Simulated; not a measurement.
# Point defect: Co on a Ga site in GaN

Level of theory: DFT PBE, scalar-relativistic, plane waves, PAW. Settings: 420 eV cutoff, 2×2×2 k-mesh, shifted by half a step, Gaussian smearing of 0.01 eV, collinear spin.

Host crystal, relaxed:

```yaml
crystal:
  lattice:
    - [0.00000, 2.27424, 2.27424]
    - [2.27424, 0.00000, 2.27424]
    - [2.27424, 2.27424, 0.00000]
  atoms:
    - { symbol: Ga, position: [0.00000, 0.00000, 0.00000] }
    - { symbol: N, position: [0.75000, 0.75000, 0.75000] }
```

Supercell of 32 atoms, rows in host cell vectors: 1 1 -3; 1 1 1; 1 -3 1. Atoms relax at the host's cell from a start displaced at random by 0.05 Å near the defect, so other minima may exist. The cell is small, so energies carry finite-size errors of tenths of an eV. The host's Kohn–Sham gap is 1.54 eV. Atoms are taken from and returned to the elements' standard states. Charged cells are corrected for image charges with the computed static dielectric tensor (mean 11.0) and aligned with the host's potential at far atoms (alignment terms reach 0.02 eV; the program doubts the alignment in some charges, where it is up to 0.02 eV). No band-filling term is added, and the Fermi level counts from the host's valence band top.

Defect: Co on a Ga site at (0.000, 0.000, 0.000) of the host cell.

**Question.** What is the formation energy of the neutral defect?

**Answer.** 2.96 eV.

**Question.** Does the neutral defect carry a moment, and how do its surroundings relax?

**Answer.** It changes the cell's moment by 4.00 μB. The nearest neighbours before are 4 N at 1.97 Å; after relaxation the atoms near the site are 4 N at 1.96 Å; the largest move is 0.01 Å.

**Question.** Charges +1, 0, -1 were computed. Which is stable where in the gap?

**Answer.** Among the charges computed the stable one is +1 at the valence band top, changing to 0 at 0.35 eV, changing to -1 at 1.23 eV. In charge +1 the cell has partly filled bands: a level of the defect may be part filled, the carrier may sit in the host's bands, or levels may cross between the k points, so transitions that involve it are doubtful. Levels between neighbouring charges: (+1/0) 0.35 eV, (0/-1) 1.23 eV.

Run times: 7 of the runs behind this (inputs of 2 to 32 atoms) needed 4 s to 7.5 min of wall time each (median 45 s), on 1 to 4 threads of Arm Neoverse V1 or Arm Neoverse V2 (where recorded). Of these: PBE single point, 6 s on 4 threads; PBE relaxation (3 runs), 2.7 to 7.5 min each on 4 threads. Launch command of the longest: `dft run input.yaml --threads 4 --pin off --max-ram 10240MiB --backend cpu --events-out ev --progress --plain --runs-dir out`. Each time covers all that its run computed. Some machines were shared with other jobs. The program was a development build.
